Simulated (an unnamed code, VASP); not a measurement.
Given: the input of a run of the unnamed code on FeO.

File input.yaml:

```yaml
crystal:
  lattice:
    - [-1.6335251827, 1.6335251827, 2.1242534522]
    - [1.6335251827, -1.6335251827, 2.1242534522]
    - [1.6335251827, 1.6335251827, -2.1242534522]
  atoms:
    - { symbol: Fe, position: [0.0, 0.0, 0.0], spin: 3.0 }
    - { symbol: O, position: [0.5, 0.5, 0.0] }
hamiltonian:
  xc: pbe
  pseudopotentials: { kind: paw }
magnetization:
  spin_polarized: true
kpoints:
  mp_grid: { grid: [12, 12, 12] }
scf:
  occupations: { method: fermi_dirac, width: 0.05 }
output:
  forces: true
  stress: true
  eigenvalues: true
```

Potentials or basis: unnamed-code PAW.

The run is started by

```console
$ dft run input.yaml --threads 2 --pin off --max-ram 5120MiB --backend cpu --events-out ev --progress --plain --runs-dir out
```

Q: Translate it to VASP 6.6.1. Potentials there: VASP PAW PBE potentials, release 64 (Fe, O).

A: As run (the cutoff follows the program's own potentials):

INCAR

```
PREC = Accurate
ENCUT = 520
EDIFF = 1E-7
ISMEAR = -1
SIGMA = 0.05
LREAL = False
LASPH = True
NELM = 150
ALGO = Normal
ISIF = 2
LWAVE = False
LCHARG = False
ISPIN = 2
MAGMOM = 3 0
LORBIT = 11
LMAXMIX = 4
GGA = PE
NBANDS = 18
```

Contents of KPOINTS:

```
regular mesh
0
Gamma
  12 12 12
```

File POSCAR:

```
FeO
1.0
   -1.6335251827      1.6335251827      2.1242534522
    1.6335251827     -1.6335251827      2.1242534522
    1.6335251827      1.6335251827     -2.1242534522
Fe O
1 1
Direct
    0.0000000000      0.0000000000      0.0000000000
    0.5000000000      0.5000000000      0.0000000000
```

Potentials or basis: VASP PAW PBE potentials, release 64 (Fe, O).

Command:

```console
$ cat potpaw_PBE.64/Fe/POTCAR potpaw_PBE.64/O/POTCAR > POTCAR
$ mpirun -np 1 vasp_std > vasp.out
```

Both were run:

|  | VASP | unnamed code | unnamed code less VASP |
| --- | --- | --- | --- |
| gap on the k mesh at the Fermi level (eV) | none | none | - |
| pressure (GPa) | -15.9 | -15.8 | +0.09 |
| largest component of the traceless stress (GPa) | 0.66 | 0.45 | -0.207 |
| net moment per atom (μB) | 2.00 | 2.00 | +0.002 |
| size of the moment on the site where the two differ most (μB) | 3.62 | 3.43 | -0.197 |

Site moments also hang on the region over which each program counts them. A gap of «none» marks a metal or a gap that the smearing closes. With one functional, cell and mesh, what is left measures potentials, basis and numerics. The two sets of potentials don't hold the same shells in valence.

Caveats: a cell with one magnetic atom can't hold antiferromagnetic order, which such compounds often take; semilocal functionals often make such compounds metallic where correlation or magnetic order opens a gap, which also shifts bond lengths; the pressure holds a Pulay correction of +0.6 GPa for the finite cutoff (unnamed code).

Cost of the runs:

|  | unnamed code | VASP |
| --- | --- | --- |
| wall time | 8.6 s | not given |
| run on | 2 threads | 1 core |
| processor | Intel Xeon at 2.7 GHz | AMD EPYC 9R45 (Zen 5) |
| launch command | `dft run input.yaml --threads 2 --pin off --max-ram 5120MiB --backend cpu --events-out ev --progress --plain --runs-dir out` | `mpirun -np 1 vasp_std > vasp.out` |

Each run was timed once on a shared host, so it is rough. A time includes anything else that the run computed. The unnamed code was a development build.
